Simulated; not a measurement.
Input, command and steps of a relaxation.

```yaml
crystal:
  lattice:
    - [1.8069394505, 1.0432369781, 6.1833444055]
    - [-1.8069394505, 1.0432369781, 6.1833444055]
    - [0.0, -2.0864739565, 6.1833444054]
  atoms:
    - { symbol: Ni, position: [0.0, 0.0, 0.0], spin: 1.7 }
    - { symbol: Br, position: [0.257647721, 0.257647721, 0.257647721], spin: 0.19 }
    - { symbol: Br, position: [0.742352279, 0.742352279, 0.742352279], spin: 0.19 }
basis:
  ecutwfc: 500
kpoints:
  mp_grid: { grid: [9, 9, 9] }
hamiltonian:
  xc: r2scan
scf:
  occupations: { method: gaussian, width: 0.02 }
output:
  forces: true
  stress: true
  eigenvalues: true
  populations: true
magnetization:
  spin_polarized: true
relax:
  adjacent_minimum: "off"
  f_tol: 0.01
  max_steps: 30
  cell: { stress_tol: 0.1, fix: [volume] }
```

```bash
dft run input.yaml --threads 1 --pin off --max-ram 2560MiB --backend cpu --events-out ev --progress --plain --runs-dir out
```

Method: DFT r2SCAN, scalar-relativistic, plane waves, PAW.

The volume is held at 0.94 times that of the relaxed cell.

Of 4 frames 3 are shown, positions in Å and forces in eV/Å; the SCF threshold varies from step to step. Steps run on the plane waves of an earlier cell, with a Pulay correction in the pressure. The basis is chosen afresh for the last frame, the zero of the energies, and at times for earlier ones too; energy and pressure step there, also at an unchanged geometry.

```xyz
3
Lattice="1.8069 1.0432 6.1833 -1.8069 1.0432 6.1833 0.0000 -2.0865 6.1833" Properties=species:S:1:pos:R:3:forces:R:3 pbc="T T T" step=1 free_energy_over_end_meV_per_atom=2.78 pressure_GPa=2.35
Ni    0.0000    0.0000    0.0000    0.0000    0.0000    0.0000
Br    0.0000    0.0000    4.7794    0.0000    0.0000   -0.2147
Br    0.0000    0.0000   13.7707    0.0000    0.0000    0.2147
3
Lattice="1.8147 1.0477 6.1305 -1.8147 1.0477 6.1305 0.0000 -2.0955 6.1305" Properties=species:S:1:pos:R:3:forces:R:3 pbc="T T T" step=2 free_energy_over_end_meV_per_atom=0.29 pressure_GPa=1.12
Ni    0.0000    0.0000    0.0000    0.0000    0.0000    0.0000
Br    0.0000    0.0000    4.7029    0.0000    0.0000    0.0560
Br    0.0000    0.0000   13.6885    0.0000    0.0000   -0.0560
3
Lattice="1.8195 1.0505 6.0983 -1.8195 1.0505 6.0983 0.0000 -2.1010 6.0983" Properties=species:S:1:pos:R:3:forces:R:3 pbc="T T T" step=4 free_energy_over_end_meV_per_atom=0.00 pressure_GPa=1.17
Ni    0.0000    0.0000    0.0000    0.0000    0.0000    0.0000
Br    0.0000    0.0000    4.6812    0.0000    0.0000    0.0030
Br    0.0000    0.0000   13.6137    0.0000    0.0000   -0.0030
```

It took 3.1 min on 1 thread of Arm Neoverse V1, with other jobs on the host, peak memory 0.7 GiB.

The state reached may not be the lowest one. The cell holds one magnetic atom, so it can only be ferromagnetic; an antiferromagnetic order may lie lower. The cell holds layers, and r2SCAN describes their binding at middle range but leaves out its long-range dispersion part.